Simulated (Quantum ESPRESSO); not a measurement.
# InF3 under changes of volume

One of the cells (14.389 Å³/atom); the others are scaled copies at fixed shape and fractional positions:

```
In F
1.0
     2.60214    1.50235    4.90751
    -2.60214    1.50235    4.90751
     0.00000   -3.00469    4.90751
In F
2 6
Direct
  0.50000 0.50000 0.50000
  0.00000 0.00000 0.00000
  0.60429 0.89571 0.25000
  0.10429 0.75000 0.39571
  0.75000 0.39571 0.10429
  0.39571 0.10429 0.75000
  0.25000 0.60429 0.89571
  0.89571 0.25000 0.60429
```

The cell comes from a database or a generator and needn't be the stable form of this composition.

* Program: Quantum ESPRESSO 7.5
* Functional: LDA
* Potentials or basis: GBRV 1.5 LDA
* Cutoff: 762 eV
* Density cutoff: 6095 eV
* k mesh: 6 × 6 × 6
* Occupations: fermi-dirac, width 0.05 eV
* Spin: no spin polarisation

| volume (Å³/atom) | energy over the lowest point (meV/atom) | pressure (GPa) | gap on the mesh (eV) |
| --- | --- | --- | --- |
| 13.525 | 1.61 | 2.1 | 4.37 |
| 13.813 | 0.00 | -0.6 | 4.25 |
| 14.101 | 2.97 | -3.0 | 4.12 |
| 14.389 | ? | ? | ? |
| 14.677 | 20.61 | -7.0 | 3.84 |
| 14.964 | 34.39 | -8.6 | 3.70 |
| 15.252 | 51.00 | -10.1 | 3.57 |

Question: What does the run at 14.389 Å³/atom give?

Answer: Energy over the lowest point 10.00 meV/atom; pressure -5.1 GPa; gap on the mesh 3.98 eV.

Worked out: A Birch-Murnaghan fit of order 3 (a polynomial in V^(-2/3)) to the other rows has its minimum at 13.76 Å³/atom with B0 = V·E''(V) = 124 GPa and B' = 4.8 at fixed shape and positions, which overstates the stiffness. It gives 10.00 meV/atom at 14.389 Å³/atom, against the run's 10.00, and -dE/dV = -5.0 GPa, against -5.1. A parabola through the other rows of the gap, of slope -6.76 eV per unit of ln V there, gives 3.98 eV, against the run's 3.98.

Energies are extrapolated to zero smearing.

Caveats: spin-orbit coupling is left out, which moves the levels of the heavy elements.

A mesh can miss the band edges.

Timing: 7 timed runs behind this (LDA single point; inputs of 8 atoms) took 1.9 to 2 min of wall time each (median 1.9 min), on 2 MPI ranks of Arm Neoverse V1. Launch command: `OMP_NUM_THREADS=1 mpirun -n 2 pw.x -nk 2 -in pw.in > pw.out`. The hosts were shared with other jobs.
